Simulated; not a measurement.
Starting structure, C put above a Mo atom that lies 1.4 Å under the outermost one (Mo, Im-3m (No. 229), (1 0 0) face):

```
Mo C
1.0
     3.12931    0.00000    0.00000
     0.00000    3.12931    0.00000
     0.00000    0.00000   25.25861
Mo C
5 1
Direct
  0.50000 0.50000 0.33652
  0.00000 0.00000 0.39846
  0.50000 0.50000 0.45884
  0.00000 0.00000 0.52318
  0.50000 0.50000 0.57776
  0.00000 0.00000 0.61498
```

Computed with an electronic-structure code, DFT PBEsol, scalar-relativistic, plane waves, PAW. Settings: cutoff 420 eV, Γ-centred mesh 9×9×1 on the computed 6-atom cell, Gaussian smearing of 0.10 eV; no spin polarisation. A dipole correction removes the field between periodic images along c.

Atoms 1, 2 (counted from 1) are held. The cell is fixed. Force threshold 0.03 eV/Å.

Q: Where does it end?

A: The energy falls by 1.751 eV in 5 steps, to:

```
Mo C
1.0
     3.12931    0.00000    0.00000
     0.00000    3.12931    0.00000
     0.00000    0.00000   25.25861
Mo C
5 1
Direct
  0.50000 0.50000 0.33652
  0.00000 0.00000 0.39846
  0.50000 0.50000 0.46018
  0.00000 0.00000 0.51935
  0.50000 0.50000 0.59036
  0.00000 0.00000 0.60227
```

The end is the local minimum or symmetric point that this start leads to. The slab is only 6.3 Å thick, so the energy isn't converged with thickness.

Cost: 1 run of about 1.6 core-minutes, on Arm Neoverse V2 (shared hosts).